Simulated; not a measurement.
Single points with PBEsol, PAW, spin-restricted, at the geometries given.

**Question.** Which of them gave these results: no gap, pressure -2.5 GPa, largest force 0.00 eV/Å, largest positive Bader charge +1.53 e?
A.
LuSe (420 eV, 10×10×10 mesh on the cell that ran, as a rule the primitive one, fermi-dirac 0.1 eV)
Space group Fm-3m (No. 225). a = 5.606 Å, b = 5.606 Å, c = 5.606 Å, α = 90.00°, β = 90.00°, γ = 90.00°
```csv
atom,site,symmetry,x,y,z
Se,4b,m-3m,0.5000,0.0000,0.0000
Lu,4a,m-3m,0.0000,0.0000,0.0000
```
B.
NaLuS2 (420 eV, 8×8×8 mesh on the cell that ran, as a rule the primitive one, fermi-dirac 0.1 eV)
Space group R-3m:H (No. 166). a = 3.851 Å, b = 3.851 Å, c = 19.523 Å, α = 90.00°, β = 90.00°, γ = 120.00°
| atom | site | symmetry | x | y | z |
| --- | --- | --- | --- | --- | --- |
| Lu | 3a | -3m | 0.0000 | 0.0000 | 0.0000 |
| S | 6c | 3m | 0.3333 | 0.6667 | 0.9238 |
| Na | 3b | -3m | 0.6667 | 0.3333 | 0.8333 |
C.
Cs2ReCl6 (420 eV, 6×6×6 mesh on the cell that ran, as a rule the primitive one, fermi-dirac 0.1 eV)
Space group Fm-3m (No. 225). a = 10.309 Å, b = 10.309 Å, c = 10.309 Å, α = 90.00°, β = 90.00°, γ = 90.00°
```csv
atom,site,symmetry,x,y,z
Cs,8c,-43m,0.2500,0.7500,0.7500
Cl,24e,4m.m,0.2302,0.0000,0.0000
Re,4a,m-3m,0.0000,0.0000,0.0000
```

**Answer.** A. The others gave NaLuS2: gap 2.05 eV, 0.0 GPa; Cs2ReCl6: no gap, -1.7 GPa.

Origins: LuSe, a database entry at a rescaled volume; NaLuS2, a database entry at a rescaled volume; Cs2ReCl6, a database entry at a rescaled volume. Caveats for one or more cells: many states at the Fermi level without spin polarisation, so a magnetic state may lie lower; the Fermi level lies in a narrow band between gaps, which spin or distortion may split; correlation that this level lacks may open a gap in such a compound.

Cost: 3 timed runs behind this (inputs of 2 to 9 atoms) needed 18 to 68 s of wall time each, on one thread (processor not recorded). The program was a development build.
